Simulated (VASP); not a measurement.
# Tm (Im-3m) in VASP: further runs, part 2 of 2

VASP 6.6.1.

**4. Single point, PBE, collinear spin, ferromagnetic start**

Contents of INCAR:

```
SYSTEM = Tm
PREC = Accurate ; ENCUT = 350
EDIFF = 1E-6 ; ISMEAR = -1
SIGMA = 0.1 ; LREAL = .FALSE.
LASPH = .TRUE. ; NELM = 100
ALGO = Normal ; ISIF = 2
LWAVE = .FALSE. ; LCHARG = .FALSE.
ISPIN = 2 ; MAGMOM = 2
LORBIT = 11 ; LMAXMIX = 6
GGA = PE ; NBANDS = 22
ADDGRID = .FALSE.
```

Contents of KPOINTS:

```
regular mesh
0
G
  9 9 9
  0 0 0
```

Contents of POSCAR:

```
Tm
1.0
   -1.9705499473      1.9705499473      1.9705499473
    1.9705499473     -1.9705499473      1.9705499473
    1.9705499473      1.9705499473     -1.9705499473
Tm
1
Direct
    0.0000000000      0.0000000000      0.0000000000
```

Launch:

```console
cat potpaw_PBE.64/Tm/POTCAR > POTCAR
mpirun -np 1 vasp_std > vasp.out
```

Wall time 39 s (1 thread of AMD EPYC 9R45 (Zen 5), shared host); peak memory 0.13 GiB.

These settings aren't checked as converged: the numbers below hold their error.

What came out:

- Free energy: -4.1139 eV
- Band gap on the k mesh: none (metal or under the smearing width)
- Net moment: 1.16 μB per cell
- Site moments: Tm +1.23 μB
- Valence electrons inside the program's atomic spheres: Tm 21.05

Caveat: the cutoff is under 1.25 times the usual one of these potentials, so pressure, stress and relaxed cells hold a basis-set (Pulay) error; the magnetic or orbital state may not be the lowest; spin-orbit coupling is left out, which moves the levels of the heavy elements.

**5. Single point, PBE, collinear spin, ferromagnetic start**

This run uses another cell than the first one, of the same volume but with other edges.

INCAR is that of step 4.

KPOINTS is that of step 4.

Contents of POSCAR:

```
Tm
1.0
   -1.8621100000      1.9916120000      1.9516370000
    1.9655340000     -2.0016460000      2.0650950000
    1.8577320000      1.9972680000     -1.9616710000
Tm
1
Direct
   -0.0415270000     -0.0161680000     -0.0347540000
```

Potentials or basis: VASP PAW PBE potentials, release 64 (Tm).

Launch:

```console
cat potpaw_PBE.64/Tm/POTCAR > POTCAR
mpirun -np 1 vasp_std > vasp.out
```

OUTCAR:

```text
SYSTEM = Tm
   PREC = Accurate
   ENCUT = 350
   EDIFF = 1E-6
   ISMEAR = -1
   LREAL = .FALSE.
   LASPH = .TRUE.
   NELM = 100
   ISIF = 2
   ISPIN = 2
   LORBIT = 11
   GGA = PE

 Found    365 irreducible k-points:

 Following reciprocal coordinates:
            Coordinates               Weight
  0.000000  0.000000  0.000000      1.000000
  0.111111 -0.000000 -0.000000      2.000000
  0.222222  0.000000  0.000000      2.000000
  0.333333 -0.000000  0.000000      2.000000
  0.444444  0.000000  0.000000      2.000000
  0.000000  0.111111  0.000000      2.000000
   k-points           NKPTS =    365   k-points in BZ     NKDIM =    365   number of bands    NBANDS=     22
   number of dos      NEDOS =    301   number of ions     NIONS =      1
   total plane-waves  NPLWV =  11520
   dimension x,y,z NGX =    20 NGY =   24 NGZ =   24
   dimension x,y,z NGXF=    40 NGYF=   48 NGZF=   48
   ions per type =               1
   NGX,Y,Z   is equivalent  to a cutoff of   9.92, 11.45, 11.88 a.u.
   NGXF,Y,Z  is equivalent  to a cutoff of  19.83, 22.91, 23.75 a.u.
 SYSTEM =  Tm
   PREC   = accura    normal or accurate (medium, high low for compatibility)
   ISTART =      0    job   : 0-new  1-cont  2-samecut
   ICHARG =      2    charge: 1-file 2-atom 10-const
[... 218 lines left out ...]
  band No.  band energies     occupation
      1     -47.6665      1.00000
      2     -20.7914      1.00000
      3     -20.7681      1.00000
      4     -20.7439      1.00000
      5      -3.1272      1.00000
      6       1.8142      0.98985
[... 139 lines left out ...]
     21      18.9998      0.00000
     22      20.1188      0.00000

 [... further k-points ...]

------------------------ aborting loop because EDIFF is reached ----------------------------------------

  FORCE on cell =-STRESS in cart. coord.  units (eV):
  Direction    XX          YY          ZZ          XY          YZ          ZX
  --------------------------------------------------------------------------------------
  -------------------------------------------------------------------------------------
  Total        0.4301829      0.2769253      0.2495266      0.0349485      0.0502122     -0.3406030
  in kB       22.5185901     14.4960819     13.0618587      1.8294315      2.6284332    -17.8293916
  external PRESSURE =      16.6921769 kB  Pullay stress =       0.0000000 kB

 VOLUME and BASIS-vectors are now :
 -----------------------------------------------------------------------------
  energy-cutoff  :      350.00
  volume of cell :       30.61
      direct lattice vectors                 reciprocal lattice vectors
    -1.862110000  1.991612000  1.951637000    -0.006468339  0.251318090  0.249752960
     1.965534000 -2.001646000  2.065095000     0.255000420  0.000889619  0.242395002
     1.857732000  1.997268000 -1.961671000     0.262009400  0.250969113 -0.006119362

 POSITION                                       TOTAL-FORCE (eV/Angst)
 -----------------------------------------------------------------------------------
      1.94214      1.86748      2.00880         0.000000      0.000000      0.000000
 -----------------------------------------------------------------------------------
    total drift:                                0.000061     -0.000013      0.000015

  FREE ENERGIE OF THE ION-ELECTRON SYSTEM (eV)
  ---------------------------------------------------
  free  energy   TOTEN  =        -4.1024616651 eV

  energy  without entropy=       -3.8821229469  energy(sigma->0) =       -3.99229231

 total charge

# of ion       s       p       d       f       tot
--------------------------------------------------
    1        2.216   5.928   0.392  12.518  21.054

 magnetization (x)

# of ion       s       p       d       f       tot
--------------------------------------------------
    1        0.004  -0.029  -0.028   1.275   1.222
```

It took 5.6 min on 1 thread of AMD EPYC 9R45 (Zen 5), shared host; peak memory 0.3 GiB.

These settings aren't checked as converged: the numbers below hold their error.

What came out:

```yaml
Free_energy: -4.1025 eV
Band_gap_on_the_k_mesh: none (metal or under the smearing width)
Net_moment: 1.15 μB per cell
Site_moments: Tm +1.22 μB
Valence_electrons_inside_the_program's_atomic_spheres: Tm 21.05
```

Caveat: the cutoff is under 1.25 times the usual one of these potentials, so pressure, stress and relaxed cells hold a basis-set (Pulay) error; the magnetic or orbital state may not be the lowest; spin-orbit coupling is left out, which moves the levels of the heavy elements.

**6. Single point, PBE, collinear spin, ferromagnetic start**

Edit INCAR of step 5 so:

```diff
@@ -1,3 +1,3 @@
 SYSTEM = Tm
-PREC = Accurate ; ENCUT = 350
+PREC = Accurate ; ENCUT = 200
 EDIFF = 1E-6 ; ISMEAR = -1
```

Contents of KPOINTS:

```
regular mesh
0
G
  12 12 12
  0 0 0
```

Contents of POSCAR:

```
Tm
1.0
   -1.9705499473      1.9705499473      1.9705499473
    1.9705499473     -1.9705499473      1.9705499473
    1.9705499473      1.9705499473     -1.9705499473
Tm
1
Direct
    0.0000000000      0.0000000000      0.0000000000
```

Potentials or basis: VASP PAW PBE potentials, release 64 (Tm).

Launch:

```console
cat potpaw_PBE.64/Tm/POTCAR > POTCAR
mpirun -np 1 vasp_std > vasp.out
```

Wall time 32 s (1 thread of AMD EPYC 9R45 (Zen 5), shared host); peak memory 0.11 GiB.

The run converged, but a check on its numbers failed (symmetry, net force, bounds or a known fault of this set-up), so they aren't taken as properties of the crystal.

Caveat: the cutoff lies under the usual one of these potentials, so the numbers hold a large basis-set error; the magnetic or orbital state may not be the lowest; the pressure on the cell as given is tens of GPa; spin-orbit coupling is left out, which moves the levels of the heavy elements.

**7. For comparison**

An earlier run on the cell as given: functional PBE; potentials or basis VASP PAW PBE potentials, release 64 (Tm); cutoff 520 eV; k mesh 10 × 10 × 10; occupations fermi-dirac, width 0.05 eV; collinear spin, ferromagnetic start; starting moments [2.0] μB.

- Pressure: 2.8 GPa
- Band gap on the k mesh: none (metal or under the smearing width)
- Net moment: 1.14 μB per cell
- Site moments: Tm +1.22 μB
- Valence electrons inside the program's atomic spheres: Tm 21.06
